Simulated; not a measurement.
# What DFT gives for NaC

```yaml
crystal:
  lattice:
    - [0.00000, 6.69145, 0.00000]
    - [6.69145, 0.00000, 0.00000]
    - [3.34573, 3.34573, -6.28896]
  atoms:
    - { symbol: C, position: [0.43779, 0.18779, 0.75000] }
    - { symbol: C, position: [0.18779, 0.31221, 0.25000] }
    - { symbol: C, position: [0.31221, 0.06221, 0.75000] }
    - { symbol: C, position: [0.06221, 0.43779, 0.25000] }
    - { symbol: C, position: [0.56221, 0.81221, 0.25000] }
    - { symbol: C, position: [0.81221, 0.68779, 0.75000] }
    - { symbol: C, position: [0.68779, 0.93779, 0.25000] }
    - { symbol: C, position: [0.93779, 0.56221, 0.75000] }
    - { symbol: Na, position: [0.25000, 0.43997, 0.50000] }
    - { symbol: Na, position: [0.43997, 0.75000, 0.00000] }
    - { symbol: Na, position: [0.75000, 0.06003, 0.50000] }
    - { symbol: Na, position: [0.06003, 0.25000, 0.00000] }
    - { symbol: Na, position: [0.75000, 0.56003, 0.50000] }
    - { symbol: Na, position: [0.56003, 0.25000, 0.00000] }
    - { symbol: Na, position: [0.25000, 0.93997, 0.50000] }
    - { symbol: Na, position: [0.93997, 0.75000, 0.00000] }
```

Method: PBE, no spin polarisation; PAW, plane waves to 420 eV, 5×5×5 Γ-centred mesh, fermi-dirac occupations (width 0.1 eV), atoms fixed.

**Question.** Is it stable against the elements?

**Answer.** 0.28 eV an atom against the elements' usual phases (free molecules for gases, crystals otherwise, with no correction for O₂ or N₂), so at this geometry it isn't bound against them. Relaxing would lower it.

**Question.** Is the cell too large or too small?

**Answer.** The pressure is 6.6 GPa (compression positive), so with the atoms held at these fractions the cell would first expand; the forces are large, so a full relaxation may end otherwise. The principal stresses 0.2, 9.7, 9.7 GPa differ, so its shape would change too.

**Question.** Where is the largest force?

**Answer.** The largest is on C1 (and as large on other atoms): 6.84 eV/Å, components (4.84, 4.84, 0.00). It makes 180° with the line to a nearest neighbour, C3 at 1.19 Å, pointing away from it.

**Question.** What is the band gap?

**Answer.** The gap on the k mesh is 3.60 eV; the mesh may miss the band edges, so the true gap of this level can be smaller.

Origin: a database entry at a rescaled volume. Caveats: an odd or shifted mesh can miss the band edges, so this level's true gap may be smaller; forces this large suggest misplaced atoms in the database entry; atoms or cell far from equilibrium.

Cost: the run behind this (16 atoms in its input) took 4 min of wall time on one thread (processor not recorded). The program was a development build.
